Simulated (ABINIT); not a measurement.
Crystal: TiMo.

```
Mo Ti
1.0
     1.59357   -2.36042    0.00000
     1.59357    2.36042    0.00000
     0.00000    0.00000    4.25072
Mo Ti
1 1
Direct
  0.00000 0.00000 0.00000
  0.50000 0.50000 0.50000
```

The cell comes from a database or a generator and needn't be the stable form of this composition.

Base run:

```yaml
Program: ABINIT 10.8.3 (patched build)
Functional: PBEsol
Potentials_or_basis: PseudoDojo NC SR PBEsol v0.4.1 standard
Cutoff: 1034 eV
k_mesh: 16 × 16 × 10
Occupations: fermi-dirac, width 0.136 eV
Spin: no spin polarisation
```

Its results: band gap on the k mesh none (metal or under the smearing width); pressure -6.2 GPa.

**Question.** The run is repeated on the same cell with these changes: k mesh from 16 × 16 × 10 to 8 × 8 × 4; occupations from fermi-dirac, width 0.136 eV to fermi-dirac, width 0.05 eV. What comes out?

**Answer.** Band gap on the k mesh none (metal or under the smearing width); pressure -6.9 GPa.

Caveats: some runs use coarse meshes.

Not every run made on this cell is shown here.

Cost: of two timed runs behind this (inputs of 2 atoms), the shorter took 29 s of wall time and the longer 6 min, on 4 MPI ranks of Arm Neoverse V2. For example: PBEsol single point, 29 s. The hosts were shared with other jobs.
